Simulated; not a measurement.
A plane-wave DFT run (scalar-relativistic PAW potentials unless the input names others): input and command.

```yaml
crystal:
  lattice:
    - [-5.6629175752, -5.6629175752, 0.0]
    - [-5.6629175752, 0.0, -5.6629175752]
    - [0.0, -5.6629175752, -5.6629175752]
  atoms:
    - { symbol: Be, position: [0.5, 0.5, 0.5] }
    - { symbol: Be, position: [0.0, 0.5, 0.5] }
    - { symbol: Be, position: [0.5, 0.0, 0.5] }
    - { symbol: Be, position: [0.0, 0.0, 0.5] }
    - { symbol: Be, position: [0.5, 0.5, 0.0] }
    - { symbol: Be, position: [0.0, 0.5, 0.0] }
    - { symbol: Be, position: [0.5, 0.0, 0.0] }
    - { symbol: Be, position: [0.0, 0.0, 0.0] }
    - { symbol: Te, position: [0.125, 0.125, 0.125] }
    - { symbol: Te, position: [0.625, 0.125, 0.125] }
    - { symbol: Te, position: [0.125, 0.625, 0.125] }
    - { symbol: Te, position: [0.625, 0.625, 0.125] }
    - { symbol: Te, position: [0.125, 0.125, 0.625] }
    - { symbol: Te, position: [0.625, 0.125, 0.625] }
    - { symbol: Te, position: [0.125, 0.625, 0.625] }
    - { symbol: Te, position: [0.625, 0.625, 0.625] }
    - { symbol: O, position: [0.8765418595, 0.8841911274, 0.8446299484] }
basis:
  ecutwfc: 420
  xc_grid: 2
kpoints:
  mp_grid: { grid: [2, 2, 2], shift: [0.0, 0.0, 0.0] }
hamiltonian:
  xc: pbe
scf:
  occupations: { method: fermi_dirac, width: 0.3 }
  n_extra_bands: 0
  max_iter: 60
output:
  forces: true
  eigenvalues: true
relax:
  adjacent_minimum: "off"
  f_tol: 0.02
  max_steps: 60
```

```bash
dft run input.yaml --threads 4 --pin off --max-ram 8192MiB --backend cpu --events-out ev --progress --plain --runs-dir out
```

Task: What is wrong with this input?

Result: The program refuses it, because of too few bands (scf.n_extra_bands: not typed → 0). Also changed, but not at fault: scf.occupations: {"method": "gaussian", "width": 0.02} → {"method": "fermi_dirac", "width": 0.3}. With the sound run's settings it is accepted.

Abridged log:
```
Error: inconsistent input (scf.n_extra_bands, scf.occupations.method): n_bands = 75 leaves no empty band above the 75 bands per channel that the deck's 150 electrons occupy, and the occupations search for the Fermi level (a smearing at a finite width, or tetrahedra): a level found among occupied bands alone can fill a metal as an insulator; raise scf.n_extra_bands until at least 76 bands are solved (omitted, it auto-derives to 100) (see scf.n_extra_bands in the input reference)
```